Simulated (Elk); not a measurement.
Crystal: NaI.

```xyz
2
Lattice="0.0000 3.2364 3.2364 3.2364 0.0000 3.2364 3.2364 3.2364 0.0000" Properties=species:S:1:pos:R:3 pbc="T T T"
I     3.2364    3.2364    3.2364
Na    0.0000    0.0000    0.0000
```

Base run:

- Program: Elk 11.2.3 (patched build)
- Functional: TB-mBJ
- Potentials or basis: APW+lo
- rgkmax: 8
- k mesh: 7 × 7 × 7
- Occupations: fermi-dirac, width 0.05 eV
- Spin: no spin polarisation

Its results: band gap on the k mesh 5.51 eV, direct.

The run is repeated on the same cell with these changes: functional from TB-mBJ to PBE. What comes out?

Band gap on the k mesh 3.65 eV, direct.

Caveats: spin-orbit coupling is left out, which moves the levels of the heavy elements; some core charge leaks from the spheres; this is a model potential without an energy functional, so only levels have meaning (some runs).

Wall times with 2 atoms in the input: PBE band structure, 14 s; TB-mBJ band structure, 74 s. They ran on 2 threads of Arm Neoverse V1. The times give a sense of scale, and aren't a controlled comparison. The hosts were shared, so the times are rough.
